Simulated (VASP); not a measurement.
# MgSe: molecular dynamics with a monitored distance, by stops when the distance exceeds

MgSe, Fm-3m (no. 225), 8 atoms in the cell. PBE, molecular dynamics; PAW potentials Se, Mg (PBE set).

| Stops when the distance exceeds (Å) | Largest distance met (Å) | Steps run | Mean temperature (K) | Time (s) |
|---|---|---|---|---|
| 2.889 | 2.729 | 80 | 465 | 154 |
| 4.361 | 2.729 | 80 | 465 | 153 |

Limits: 160 fs of 8 atoms are too short for converged averages; the distance is that to the nearest periodic copy, which so small a cell caps; the cell is only 5.5 Å across, so each atom moves in step with near copies of itself.

## Input of the first row

INCAR:
```
  GGA = PE
  PREC = Normal
  ENCUT = 210
  EDIFF = 1E-5
  NELMIN = 4
  NELM = 60
  ALGO = Normal
  LREAL = Auto
  LASPH = True
  ISMEAR = 0
  SIGMA = 0.05
  ISYM = 0
  LWAVE = False
  LCHARG = False
  IBRION = 0
  NSW = 80
  POTIM = 2.0
  TEBEG = 600
  TEEND = 600
  ISIF = 2
  MDALGO = 1
  ANDERSEN_PROB = 0.05
  RANDOM_SEED = 187890 0 0
  VALUE_MAX = 2.889
  VALUE_MIN = 1.363
  KPAR = 2
```

KPOINTS:
```
k-points
0
Monkhorst-Pack
  2 2 2
```

ICONST:
```
R 1 8 7
```

POSCAR:
```
MgSe
1.0
    5.4510000000      0.0000000000      0.0000000000
    0.0000000000      5.4510000000      0.0000000000
    0.0000000000      0.0000000000      5.4510000000
Se Mg
4 4
Direct
    0.5000000000      0.0000000000      0.0000000000
    0.5000000000      0.5000000000      0.5000000000
    0.0000000000      0.0000000000      0.5000000000
    0.0000000000      0.5000000000      0.0000000000
    0.0000000000      0.0000000000      0.0000000000
    0.0000000000      0.5000000000      0.5000000000
    0.5000000000      0.0000000000      0.5000000000
    0.5000000000      0.5000000000      0.0000000000
```

Commands:
```
cat potpaw_PBE.64/Se/POTCAR potpaw_PBE.64/Mg/POTCAR > POTCAR
mpirun -np 2 vasp_std > vasp.out
```

Changes of the last row against the first:
```
- VALUE_MAX = 2.889
+ VALUE_MAX = 4.361
```

VASP 6.6.1 took 154 s on 2 cores (AMD EPYC 7R13 (Zen 3)), a shared host.
